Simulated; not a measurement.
The following input was run with an electronic-structure code.

```yaml
crystal:
  lattice:
    - [3.3992882054, 0.0, 0.0]
    - [-1.6996441027, 2.9438699407, 0.0]
    - [0.0, 0.0, 5.551613]
  atoms:
    - { symbol: In, position: [0.0, 0.0, 0.998402] }
    - { symbol: Ga, position: [0.7048816735, 0.4097633369, 0.495356] }
    - { symbol: "N", position: [0.66666667, 0.33333333, 0.145617] }
    - { symbol: "N", position: [0.0, 0.0, 0.602224] }
basis:
  ecutwfc: 420
kpoints:
  mp_grid: { grid: [12, 12, 6] }
hamiltonian:
  xc: pbe
scf:
  occupations: { method: gaussian, width: 0.05 }
output:
  forces: true
  stress: true
  eigenvalues: true
```

Command:
```bash
dft run input.yaml --threads 1 --pin off --max-ram 1331MiB --backend cpu --events-out ev --progress --plain --runs-dir out
```

The calculation used an electronic-structure code, DFT PBE, scalar-relativistic, plane waves, PAW.

From the run's log, abridged:

```
Pseudopotentials: kind: paw
Pseudopotential: In, paw, valence charge 13, recommended cutoff 420 eV (normal)
Pseudopotential: Ga, paw, valence charge 13, recommended cutoff 420 eV (normal)
Pseudopotential: N, paw, valence charge 5, recommended cutoff 420 eV (normal)
Functional definition: PBE
Crystal: 4 atoms, lattice volume = 55.555 Å³
Basis set: ecut = 420 eV, 1099 PW (Γ), exchange–correlation on 48×48×80 points (8 copies of the dense FFT grid, shifted against one another)
Bands: 22, of which v1, the nominal top of the filled ones, is band 18 counted from 1 (17 counted from 0)
Symmetry: 2 space group operations
Space group: Cm (ITA 8), of the structure as read, at distance tolerance 3.8e-5 Å
k-points: 242 of 864 (time reversal used)
Initial density: superposition of atomic densities (neutral atoms: chi_scale 0, normalization atom), corrected by the library's trained network
Initial wavefunctions: pseudopotential atomic-orbital guess
Functional: x = pbe(κ = 0.804, μ = 0.21951497), c = pbe(β = 0.06672455)
SCF iter   1: F=—  HF=-10148.976511 eV  |F-HF|=—  |Δ(HF+E_count)|=         —  Δρ=2.02e-3  dr2=2.95e-3  ethr=1.77e-3  ⟨swp⟩=6.0  Hψ=23394  notcnv=0
SCF iter   2: F=—  HF=-10148.976644 eV  |F-HF|=—  |Δ(HF+E_count)|=   1.34e-4  Δρ=8.10e-4  dr2=3.98e-4  ethr=8.20e-6  ⟨swp⟩=2.5  Hψ=10561  notcnv=0
SCF iter   3: F=—  HF=-10148.976729 eV  |F-HF|=—  |Δ(HF+E_count)|=   8.47e-5  Δρ=3.99e-4  dr2=1.15e-4  ethr=1.11e-6  ⟨swp⟩=2.1  Hψ=6465  notcnv=0
SCF iter   4: F=—  HF=-10148.976772 eV  |F-HF|=—  |Δ(HF+E_count)|=   4.36e-5  Δρ=1.43e-4  dr2=1.44e-5  ethr=3.19e-7  ⟨swp⟩=2.0  Hψ=6800  notcnv=0
SCF iter   5: F=—  HF=-10148.976773 eV  |F-HF|=—  |Δ(HF+E_count)|=   3.34e-7  Δρ=6.02e-5  dr2=2.07e-6  ethr=4.00e-8  ⟨swp⟩=2.8  Hψ=9122  notcnv=0
SCF iter   6: F=-10148.976775 eV  HF=-10148.976775 eV  |F-HF|=5.59e-8  |Δ(HF+E_count)|=   1.99e-6  Δρ=1.46e-5  dr2=9.30e-8  ethr=2.78e-10  ⟨swp⟩=3.3  Hψ=23912  notcnv=0
SCF 1 converged in 6 iterations: F = -10148.976775 eV  dr2 = 9.30e-8
SCF converged after 6 iterations
Free energy (F): -10148.976775 eV
Harris-Foulkes:  -10148.976775 eV  (|F-HF|=5.59e-8)
Internal energy: -10148.976773 eV  (E = F + TS)
E sigma→0 (E₀):  -10148.976774 eV
Entropy (-TS):   -0.000001 eV ( 0.000 meV/atom)
Fermi energy:    9.383708 eV
--- Per-component energies (eV) ---
  E_band       = -24.227715
  E_kinetic    = 618.633978
  E_local      = -3312.734603  (includes V_loc(G=0)·N_el)
  E_nonlocal   = 889.287594
  E_hartree    = 1426.252702
  E_xc         = -402.360597
  E_vxc        = -307.605786  (∫ρ·V_xc dr)
  E_paw        = -6405.368974  (= ΣΔE_a)
  E_vpaw       = -764.321081  (= ΣTr[D̂ρ^β])
  E_aug_tail   = 0.000101  (compensation charges beyond the density's cutoff)
  E_ewald      = -2962.686974
  E_smearing   = -0.000001  (= −TS)
--- Forces (eV/Å), atoms counted from 1 ---
  atom   1  In     0.00000000     0.10022736    -0.08242601
  atom   2  Ga     0.00000000    -2.68514998    -0.54492020
  atom   3  N      0.00000000     0.18547244     0.09045999
  atom   4  N      0.00000000     2.39950732     0.53701891
--- Stress (GPa, compression-positive) ---
       -0.433676       0.000000       0.000000
        0.000000       5.978760       2.547119
        0.000000       2.547122       0.583918
  P = ⅓ Tr σ = 2.0430 GPa (20.430 kbar)
--- Band table (eV; the first three rows and the last of 242) ---
  k-point 0: bands = ["-6.0203", "-5.6959", "-4.4916", "-4.4651", "-4.3888", "-4.3706", "-4.3577", "-4.1332", "-4.1243", "-3.7720", "-3.7652", "-2.4599", "2.8822", "7.6517", "8.4933", "8.9044", "9.2251", "9.2854", "9.4816", "12.3865", "16.6011", "17.5119"]
  k-point 1: bands = ["-5.9916", "-5.6838", "-4.4924", "-4.4876", "-4.3745", "-4.3622", "-4.3105", "-4.1290", "-4.1226", "-3.7714", "-3.7679", "-2.6943", "3.2690", "7.6559", "8.0394", "8.5430", "9.1401", "9.2333", "10.3501", "12.3953", "16.3933", "17.5030"]
  k-point 2: bands = ["-5.9358", "-5.6559", "-4.5076", "-4.4939", "-4.3821", "-4.3585", "-4.1490", "-4.1209", "-4.0858", "-3.7734", "-3.7703", "-3.2054", "4.2205", "6.7548", "7.8229", "8.6774", "9.0352", "9.0944", "11.2843", "12.3792", "15.9118", "17.4917"]
  k-point 241: bands = ["-5.7974", "-5.6066", "-4.4838", "-4.4161", "-4.3826", "-4.3765", "-4.0143", "-3.9869", "-3.8915", "-3.7721", "-2.6748", "-1.9975", "3.8737", "4.2198", "5.7210", "6.5048", "7.5563", "7.9088", "13.4730", "14.5729", "15.4579", "16.1718"]
```

The run converged.

Cost: the PBE single point behind this (4 atoms in its input) took 47 s of wall time on one thread (processor not recorded). The program was a development build.
